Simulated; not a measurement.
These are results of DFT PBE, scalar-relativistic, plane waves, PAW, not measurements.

Plane waves to 420 eV, a k mesh through Γ of 10×10×10 on the computed 4-atom cell and Gaussian smearing (0.10 eV); no spin polarisation.

Structure with the computed forces (eV/Å) in the last three columns:

```xyz
4
Lattice="3.9000 0.0000 0.0000 0.0000 3.9000 0.0000 0.0000 0.0000 3.9000" Properties=species:S:1:pos:R:3:forces:R:3 pbc="T T T" pressure_GPa=18.97
Ag    0.0000    0.0000    0.0000    0.3350    0.0000    0.0000
Pt    0.0000    1.9500    1.9500    0.3250    0.0000    0.0000
Pt    1.9500    0.0000    1.9500   -0.0290    0.0000    0.0000
Pt    1.9950    1.9500    0.0000   -0.6320    0.0000    0.0000
```

Stress tensor (GPa, compression positive):

```
18.96  0.00  0.00
 0.00 18.98  0.00
 0.00  0.00 18.97
```

Spin–orbit coupling is left out, which can shift energies with elements as heavy as these.

Timing: the PBE single point behind this (4 atoms in its input) took 27 s on one thread (processor not recorded). The program was a development build.
